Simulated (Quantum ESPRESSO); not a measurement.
Input of a Quantum ESPRESSO 7.5 run:

pw.in

```
&CONTROL
  calculation = 'vc-relax'
  prefix = 'pwscf'
  outdir = './tmp'
  pseudo_dir = './pseudo'
  tprnfor = .true.
  tstress = .true.
  disk_io = 'low'
  nstep = 40
  forc_conv_thr = 0.0004
  etot_conv_thr = 1d-05
/
&SYSTEM
  ibrav = 0
  nat = 3
  ntyp = 2
  ecutwfc = 84
  nbnd = 19
  occupations = 'smearing'
  smearing = 'fd'
  degauss = 0.00367493
/
&ELECTRONS
  conv_thr = 6d-10
  electron_maxstep = 120
  mixing_beta = 0.5
/
&IONS
  ion_dynamics = 'bfgs'
/
&CELL
  cell_dynamics = 'bfgs'
  press = 0
  press_conv_thr = 0.3
/
ATOMIC_SPECIES
Ti    47.8670 Ti.upf
S     32.0600 S.upf
CELL_PARAMETERS bohr
   6.4477455372    0.0000000000    0.0000000000
  -3.2238727686    5.5839114323    0.0000000000
   0.0000000000    0.0000000000   10.7619902797
ATOMIC_POSITIONS bohr
Ti     0.0000000000    0.0000000000    0.0000000000
S      3.2238727689    1.8613038106    8.0714927098
S     -0.0000000003    3.7226076218    2.6904975699
K_POINTS automatic
9 9 5 0 0 0
```

Potentials or basis: PseudoDojo 0.4.1 SR PBEsol standard.

Launch:

```bash
$ OMP_NUM_THREADS=1 pw.x -in pw.in > pw.out
```

Task: Estimate the band gap on the k mesh.

Result: None (metal or under the smearing width).

Task: Estimate the relaxed cell.

Result: a = 3.346 Å, b = 3.346 Å, c = 5.648 Å, α = 90.00°, β = 90.00°, γ = 120.00°.

The path:
```tsv
step	energy change (eV)	largest force (eV/Å)	pressure (GPa)	volume (Å³)
1	0.0000	0.2754	-3.59	57.42
2	-0.0194	0.0154	-1.51	56.37
3	-0.0248	0.1386	-0.01	55.58
4	-0.0264	0.1279	0.18	55.38
5	-0.0279	0.0714	0.16	55.22
6	-0.0283	0.0113	0.01	55.14
7	-0.0284	0.0092	-0.02	55.15
8	-0.0284	0.0071	-0.05	55.15
9	-0.0284	0.0051	-0.07	55.14
10	-0.0284	0.0031	-0.08	55.12
11	-0.0285	0.0009	-0.10	55.08
12	-0.0285	0.0014	-0.10	55.01
13	-0.0286	0.0035	-0.09	54.90
14	-0.0286	0.0038	-0.05	54.78
15	-0.0286	0.0024	-0.03	54.76
16	-0.0286	0.0005	-0.01	54.76
```

The PBEsol cell relaxation behind this (3 atoms in its input) needed 16 min of wall time on one thread of Arm Neoverse V1. The host was shared with other jobs.
